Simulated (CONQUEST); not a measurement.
The system is SnS.

```
CELL_PARAMETERS angstrom
3.98700 0.00000 0.00000
0.00000 4.33400 0.00000
0.00000 0.00000 11.20000
ATOMIC_POSITIONS crystal
Sn 0.75000 0.88020 0.88060
Sn 0.25000 0.38020 0.61940
Sn 0.75000 0.61980 0.38060
Sn 0.25000 0.11980 0.11940
S 0.75000 0.52070 0.14920
S 0.25000 0.02070 0.35080
S 0.75000 0.97930 0.64920
S 0.25000 0.47930 0.85080
```

Base run:

- Program: CONQUEST 1.3
- Functional: PBE
- Potentials or basis: PseudoDojo NC PBE, DZP, grid cutoff 120 Ha
- k mesh: 7 × 6 × 3
- Occupations: fermi-dirac, width 0.05 eV
- Spin: no spin polarisation

Its results: band gap on the k mesh 0.98 eV, indirect (least direct gap 1.03 eV); pressure 3.3 GPa; largest force 0.326 eV/Å.

Task: The run is repeated on the same cell with these changes: potentials or basis from PseudoDojo NC PBE, DZP, grid cutoff 120 Ha to PseudoDojo NC PBE, DZ, grid cutoff 120 Ha. What comes out?

Result: Band gap on the k mesh 1.03 eV, indirect (least direct gap 1.12 eV); pressure 6.5 GPa; largest force 1.005 eV/Å.

Caveats: spin-orbit coupling is left out, which moves the levels of the heavy elements; an odd mesh through Γ misses points on the zone boundary, where band edges often lie; the basis of atomic orbitals isn't converged, which shifts pressures, moduli and gaps; the atomic basis is small (some runs); forces of over 1 eV/Å show positions far from the minimum, so gaps and moduli don't describe the material at rest (some runs).

Cost: of two timed runs behind this (PBE single point), the shorter took 32 s of wall time and the longer 68 s, on one thread of Intel Xeon 6975P-C (Granite Rapids). Launch command: `Conquest`. The hosts were shared with other jobs, which can slow a run.
